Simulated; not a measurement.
# YbCu4Au (F-43m): a single-point run

Wanted: a converged single-point run for YbCu4Au (F-43m), and a check of what comes out. The structure is shown as the input types it.

Program: an electronic-structure code. Level of theory: DFT r2SCAN, scalar-relativistic, plane waves, PAW. These are calculated values, not measurements.

2 further runs of the same task are left out: 1 for a known fault of the program, 1 set aside as unsound or not needed. Runs told in other sessions of the task aren't counted.

**1. Starting point**

The structure is cubic, space group F-43m (No. 216). The conventional cell has a = 7.045 Å, b = 7.045 Å, c = 7.045 Å, α = 90.00°, β = 90.00°, γ = 90.00°. Au (site symmetry -43m) is surrounded by 12 Cu at 2.92 Å and 4 Yb at 3.05 Å. Around Cu (site symmetry 3m) lie 6 Cu at 2.48 to 2.50 Å and 3 Au at 2.92 Å and 3 Yb at 2.92 Å. Yb (site symmetry -43m) is surrounded by 12 Cu at 2.92 Å and 4 Au at 3.05 Å.

As a file:

```
Au Cu Yb
1.0
     0.00000    3.52238    3.52238
     3.52238    0.00000    3.52238
     3.52238    3.52238    0.00000
Au Cu Yb
1 4 1
Direct
  0.25000 0.25000 0.25000
  0.62431 0.12706 0.62431
  0.62431 0.62431 0.12706
  0.62431 0.62431 0.62431
  0.12706 0.62431 0.62431
  0.00000 0.00000 0.00000
```

**2. The run**

Contents of input.yaml:

```yaml
crystal:
  lattice:
    - [0.0, 3.5223828856, 3.5223828856]
    - [3.5223828856, 0.0, 3.5223828856]
    - [3.5223828856, 3.5223828856, 0.0]
  atoms:
    - { symbol: Au, position: [0.25, 0.25, 0.25] }
    - { symbol: Cu, position: [0.6243142923, 0.1270571231, 0.6243142923] }
    - { symbol: Cu, position: [0.6243142923, 0.6243142923, 0.1270571231] }
    - { symbol: Cu, position: [0.6243142923, 0.6243142923, 0.6243142923] }
    - { symbol: Cu, position: [0.1270571231, 0.6243142923, 0.6243142923] }
    - { symbol: Yb, position: [0.0, 0.0, 0.0] }
basis:
  ecutwfc: 500
  ecutrho_ratio: 2
kpoints:
  mp_grid: { grid: [8, 8, 8] }
hamiltonian:
  xc: r2scan
scf:
  occupations: { method: gaussian, width: 0.05 }
  max_iter: 100
output:
  forces: true
  stress: true
```

Run with:

```bash
> dft run input.yaml --threads 4 --pin off --max-ram 7168MiB --backend cpu --events-out ev --progress --plain --runs-dir out
```

**Question.** How will this run end, and is anything wrong with its input?

The program finished normally, with warnings (cutoff below recommended). Its log warns: «basis.ecutrho_ratio = 2 (ecutrho = 1000 eV) is below the records' recommended 2000 eV»

Look at the input: basis.ecutrho_ratio is 2. The density grid can't hold the products of the orbitals.

Run again and compare: set basis.ecutrho_ratio to 4.

Timing: of two timed runs behind this (inputs of 6 atoms), the shorter took 4.9 s of wall time and the longer 28 s, on 4 threads of AMD EPYC 9R45 (Zen 5). Of these: r2SCAN single point, 28 s. The hosts were shared, and the program was a development build.
